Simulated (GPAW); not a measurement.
# Ta2O5 (Pmmm) in GPAW: single point with TB-mBJ

Aim: the single point of Ta2O5 with TB-mBJ.

All numbers are computed with GPAW 26.7.0; they aren't measurements. Logs are shortened: lines on timing, memory, paths and dates and some standing lists are left out, and cuts for length are marked. The log counts tension as positive stress, the text compression.

### 1 Starting point

Symmetry: Pmmm, No. 47, orthorhombic system. Conventional cell: a = 3.677 Å, b = 3.897 Å, c = 6.217 Å, α = 90.00°, β = 90.00°, γ = 90.00°. Ta (site symmetry mmm) has 6 O at 1.84 to 1.98 Å as nearest neighbours. Ta (site symmetry mmm) is surrounded by 6 O at 1.95 to 2.16 Å. Around O (site symmetry mmm) lie 2 Ta at 1.95 Å. O (site symmetry mmm) has 2 Ta at 1.84 Å as nearest neighbours. O (site symmetry mmm) is surrounded by 2 Ta at 1.95 Å. O (site symmetry mm2) is surrounded by 3 Ta at 1.98 to 2.16 Å and 1 O at 2.25 Å.

### 2 Single point, TB-mBJ

Contents of run.py:

```python
from ase import Atoms
from ase.dft.bandgap import bandgap
from ase.io import write
from gpaw import GPAW, PW

atoms = Atoms(['Ta', 'Ta', 'O', 'O', 'O', 'O', 'O'],
              cell=[[3.677, 0.0, 0.0],
                    [0.0, 3.897, 0.0],
                    [0.0, 0.0, 6.217]],
              scaled_positions=[[0.0, 0.0, 0.0],
                                [0.5, 0.0, 0.5],
                                [0.0, 0.5, 0.0],
                                [0.5, 0.0, 0.0],
                                [0.5, 0.5, 0.5],
                                [0.0, 0.0, 0.681],
                                [0.0, 0.0, 0.319]],
              pbc=True)

calc = GPAW(mode=PW(800),
            xc='TB09',
            kpts={'size': (6, 6, 4), 'gamma': True},
            occupations={'name': 'fermi-dirac', 'width': 0.05},
            nbands=49,
            convergence={'density': 1e-05, 'energy': 1e-05},
            eigensolver='cg',
            maxiter=150,
            txt='gpaw.txt')
atoms.calc = calc
energy = atoms.get_potential_energy()
calc.write('gs.gpw')
write('result.traj', atoms)
print('Fermi level:', round(calc.get_fermi_level(), 4), 'eV')
print(f'Gap: {bandgap(calc)[0]:.4f} eV, direct: {bandgap(calc, direct=True)[0]:.4f} eV')
```

Potentials or basis: GPAW PAW data sets for LDA (gpaw-data 1.2.1), pw.

Started as:

```bash
$ OMP_NUM_THREADS=1 python run.py
```

gpaw.txt:

```text
___ ___ ___ _ _ _
 |   |   |_  | | | |
 | | | | | . | | | |
 |__ |  _|___|_____|  26.7.0
 |___|_|

Input parameters:
  convergence: {density: 1e-05,
                energy: 1e-05}
  eigensolver: cg
  kpts: {gamma: True,
         size: (6, 6, 4)}
  maxiter: 150
  mode: {ecut: 800.0,
         name: pw}
  nbands: 49
  occupations: {name: fermi-dirac,
                width: 0.05}
  xc: TB09

System changes: positions, numbers, cell, pbc, initial_charges, initial_magmoms

Initialize ...

species:
  Ta:
    name:    Tantalum
    Z:       73.0
    valence: 13
    core:    60
    charge:  0.0  # [|e|]
    compensation charges:
      type: gauss
      rc: 0.42  # [Å]
      lmax: 2
    cutoffs:
      filter: 2.36  # [Å]
      core: 3.45  # [Å]
    projectors
    | kind |    occ | energy [eV] | rcut [Å] |
    |------|--------|-------------|----------|
    |   5s |  2.000 |     -72.979 |    1.365 |
    |   6s |  2.000 |      -5.599 |    1.365 |
    |   5p |  6.000 |     -39.590 |    1.349 |
    |   6p |  0.000 |      -1.483 |    1.349 |
    |   5d |  3.000 |      -3.794 |    1.307 |
    |    d |        |      23.417 |    1.307 |

    Using partial waves for Ta as LCAO basis

  O:
    name:    Oxygen
    Z:       8.0
    valence: 6
    core:    2
    charge:  0.0  # [|e|]
    compensation charges:
      type: gauss
      rc: 0.21  # [Å]
      lmax: 2
    cutoffs:
      filter: 1.17  # [Å]
      core: 0.83  # [Å]
    projectors
    | kind |    occ | energy [eV] | rcut [Å] |
    |------|--------|-------------|----------|
    |   2s |  2.000 |     -23.752 |    0.688 |
    |   2p |  4.000 |      -9.195 |    0.598 |
    |    s |        |       3.459 |    0.688 |
    |    p |        |      18.016 |    0.598 |
    |    d |        |       0.000 |    0.619 |

    Using partial waves for O as LCAO basis

Reference energy: -857984.179505  # eV

Spin-paired calculation

Convergence criteria:
 Maximum [total energy] change in last 3 cyles: 1e-05 eV / valence electron
 Maximum integral of absolute [dens]ity change: 1e-05 electrons / valence electron
 Maximum integral of absolute [eigenst]ate change: 4e-08 eV^2 / valence electron
 Maximum number of scf [iter]ations: 150
 (Square brackets indicate name in SCF output, whereas a 'c' in
 the SCF output indicates the quantity has converged.)

Symmetries present (total): 8

  ( 1  0  0)  ( 1  0  0)  ( 1  0  0)  ( 1  0  0)  (-1  0  0)  (-1  0  0)
  ( 0  1  0)  ( 0  1  0)  ( 0 -1  0)  ( 0 -1  0)  ( 0  1  0)  ( 0  1  0)
  ( 0  0  1)  ( 0  0 -1)  ( 0  0  1)  ( 0  0 -1)  ( 0  0  1)  ( 0  0 -1)

  (-1  0  0)  (-1  0  0)
  ( 0 -1  0)  ( 0 -1  0)
  ( 0  0  1)  ( 0  0 -1)

144 k-points: 6 x 6 x 4 Monkhorst-Pack grid + [1/12,1/12,1/8]
48 k-points in the irreducible part of the Brillouin zone
       k-points in crystal coordinates                weights
   0:     0.00000000    0.00000000    0.00000000          1/144
   1:     0.00000000    0.00000000    0.25000000          2/144
   2:     0.00000000    0.00000000    0.50000000          1/144
   3:     0.00000000    0.16666667    0.00000000          2/144
   4:     0.00000000    0.16666667    0.25000000          4/144
   5:     0.00000000    0.16666667    0.50000000          2/144
   6:     0.00000000    0.33333333    0.00000000          2/144
   7:     0.00000000    0.33333333    0.25000000          4/144
   8:     0.00000000    0.33333333    0.50000000          2/144
   9:     0.00000000    0.50000000    0.00000000          1/144
          ...
  47:     0.50000000    0.50000000    0.50000000          1/144

Wave functions: Plane wave expansion
  Cutoff energy: 800.000 eV
  Number of coefficients (min, max): 4532, 4626
  Pulay-stress correction: 0.000000 eV/Ang^3 (de/decut=0.000000)
  Using FFTW library
  ScaLapack parameters: grid=1x1, blocksize=None
  Wavefunction extrapolation:
    Improved wavefunction reuse through dual PAW basis

Occupation numbers: Fermi-Dirac:
  width: 0.0500  # eV

Eigensolver
   CG(niter=4, rtol=3.0e-01)

Densities:
  Coarse grid: 24*27*42 grid
  Fine grid: 48*54*84 grid
  Total Charge: 0.000000

Density mixing:
  Method: separate
  Backend: msr1
  Linear mixing parameter: 0.05
  old densities: 10
  Width of damping distribution: 1.1
  Damping of long wavelength oscillations: 20

Hamiltonian:
  XC and Coulomb potentials evaluated on a 48*54*84 grid
  Using the TB09 Exchange-Correlation functional
  External potential:
    NoExternalPotential

XC parameters: TB09 with 2 nearest neighbor stencil

Number of atoms: 7
Number of atomic orbitals: 46
Number of bands in calculation: 49
Number of valence electrons: 56
Bands to converge: occupied

... initialized

Initializing position-dependent things.

Density initialized from atomic densities
Creating initial wave functions:
  46 bands from LCAO basis set
  3 bands from random numbers

   .--------.
  /|        |
 * |        |
 | |        |
 | |        |
 O |   O    |
 | |  Ta    |
 O |        |
 | .--------.
 |O        /
 Ta---O---*

Atomic positions and initial magnetic moments

Positions:
   0 Ta     0.000000    0.000000    0.000000    ( 0.0000,  0.0000,  0.0000)
   1 Ta     1.838500    0.000000    3.108500    ( 0.0000,  0.0000,  0.0000)
   2 O      0.000000    1.948500    0.000000    ( 0.0000,  0.0000,  0.0000)
   3 O      1.838500    0.000000    0.000000    ( 0.0000,  0.0000,  0.0000)
   4 O      1.838500    1.948500    3.108500    ( 0.0000,  0.0000,  0.0000)
   5 O      0.000000    0.000000    4.233777    ( 0.0000,  0.0000,  0.0000)
   6 O      0.000000    0.000000    1.983223    ( 0.0000,  0.0000,  0.0000)

Unit cell:
           periodic     x           y           z      points  spacing
  1. axis:    yes    3.677000    0.000000    0.000000    24     0.1532
  2. axis:    yes    0.000000    3.897000    0.000000    27     0.1443
  3. axis:    yes    0.000000    0.000000    6.217000    42     0.1480

  Lengths:   3.677000   3.897000   6.217000
  Angles:   90.000000  90.000000  90.000000

Effective grid spacing dv^(1/3) = 0.1485

iter:   1 17630.423548
iter:   2 17669.007467   +1.31  -0.76
iter:   3 17662.738090   +0.55  -1.06
iter:   4 17673.886950   +0.03  -0.97
iter:   5 17681.712590   +0.24  -1.27
iter:   6 17686.331625   -0.45  -1.50
iter:   7 17695.166610   -0.54  -1.60
iter:   8 17695.107337   -0.61  -1.70
iter:   9 17696.326373   -0.72  -1.71
iter:  10 17697.109253   -0.91  -2.14
iter:  11 17695.964905   -1.45  -2.07
[... 18 lines left out ...]
iter:  30 17697.036144   -4.18  -3.91
iter:  31 17696.956933   -4.58  -3.83
iter:  32 17697.020610   -4.54  -3.78
iter:  33 17696.981828   -4.61  -3.70
iter:  34 17696.997662   -4.76  -4.14
iter:  35 17696.990042   -5.00  -4.06
iter:  36 17696.996012   -5.33  -4.87
iter:  37 17696.988168   -5.64  -4.79
iter:  38 17696.981866   -5.62  -4.62
iter:  39 17696.972129   -6.10  -4.54
iter:  40 17696.964268   -5.77  -5.36c
iter:  41 17696.961623   -6.41  -5.28c
iter:  42 17696.965772   -6.94  -5.20c
iter:  43 17696.964947   -6.99  -5.12c
iter:  44 17696.961319   -6.82  -5.76c
iter:  45 17696.963371   -7.34  -5.78c
iter:  46 17696.962621   -8.35c -5.70c
iter:  47 17696.962712   -9.10c -6.19c
iter:  48 17696.960950   -8.00c -6.12c
iter:  49 17696.961544   -8.28c -6.04c
iter:  50 17696.961200   -8.65c -6.08c
iter:  51 17696.961078c  -8.63c -6.00c

Converged after 51 iterations.

Dipole moment: (0.000000, -0.000000, 0.000000) |e|*Ang

Energy contributions relative to reference atoms: (reference = -857984.179505)

Kinetic:         +5.922161
Potential:       -2.827685
External:        +0.000000
XC:            +17696.187034
Entropy (-ST):   -0.000000
Local:           -2.320432
SIC:             +0.000000
--------------------------
Free energy:   +17696.961078
Extrapolated:  +17696.961078

Showing only first 2 kpts
 Kpt  Band  Eigenvalues  Occupancy
  0    26      6.11360    2.00000
  0    27      6.30231    2.00000
  0    28      8.61852    0.00000
  0    29      8.65556    0.00000

  1    26      6.00533    2.00000
  1    27      6.30052    2.00000
  1    28      8.66052    0.00000
  1    29      8.93248    0.00000

Fermi level: 7.50796

Gap: 1.193 eV
Transition (v -> c):
  (s=0, k=47, n=27, [0.50, 0.50, 0.50]) -> (s=0, k=36, n=28, [0.50, 0.00, 0.00])
Direct/indirect transitions are different
Direct gap: 1.670 eV
Transition at: (s=0, k=45, n=27, [0.50, 0.50, 0.00])
Writing to gs.gpw (mode='')
```

Wall time 25 min (1 thread of Intel Xeon Platinum 8259CL at 2.50GHz (Skylake/Cascade Lake), shared host); peak memory 0.57 GiB.

Results:

```yaml
Band_gap_on_the_k_mesh: 1.19 eV, indirect (least direct gap 1.67 eV)
```

Caveat: a model potential gives levels but no total energy; spin-orbit coupling is left out, which moves the levels of the heavy elements.
